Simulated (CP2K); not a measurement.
Runs of CP2K 2026.2 on LaTe. Symmetry: Fm-3m, No. 225, cubic system. Conventional cell: a = 6.436 Å, b = 6.436 Å, c = 6.436 Å, α = 90.00°, β = 90.00°, γ = 90.00°. Around La (site symmetry m-3m) lie 6 Te at 3.22 Å. Te (site symmetry m-3m) has 6 La at 3.22 Å as nearest neighbours. 

```tsv
level	cutoff radius of the dispersion sum (A)	gap on the mesh (eV)	pressure (GPa)	relaxed volume (Å³/atom)
revPBE+D3(BJ)	20	none	0.0	32.36
revPBE	-	none	0.0	34.63
revPBE+D3	20	none	0.0	(b)
revPBE+D4	20	none	0.0	32.89
revPBE+D3(BJ)+ATM	20	none	0.0	(a)
```

Alike in all rows: task relaxation of cell and atoms; potentials or basis GTH_POTENTIALS La GTH-PBE-q11; POTENTIAL_UZH Te GTH-PBE-q6; DZVP-MOLOPT-SR-GTH, DZVP-MOLOPT-PBE-GTH basis; no spin polarisation; cell relaxed; k mesh 6 × 6 × 6; smearing fermi-dirac 0.05 eV.

Estimate the missing entries.

(a) 32.44; (b) 33.25.

Caveats: the potentials were made for another functional, which shifts forces and pressure; the basis of atomic orbitals isn't converged, which shifts pressures, moduli and gaps; the run breaks the cell's symmetry a little (some runs); pairwise dispersion overbinds metals, which lowers pressure and volume (some runs).

A k mesh can miss the band edges, and the runs leave out spin-orbit coupling on La, Te.

A gap of «none» marks a metal or a gap under the smearing width.

Cost: 5 timed runs behind this (inputs of 2 atoms) took 5.2 to 7.2 min of wall time each (median 6.8 min), on one thread of Intel Xeon Platinum 8259CL (Skylake/Cascade Lake). For example: revPBE+D3 cell relaxation, 5.2 min; revPBE cell relaxation, 6.8 min; revPBE+D3(BJ) cell relaxation, 6.8 min; revPBE+D4 cell relaxation, 7.2 min. This isn't a like-for-like benchmark. The hosts were shared, so the times are rough.
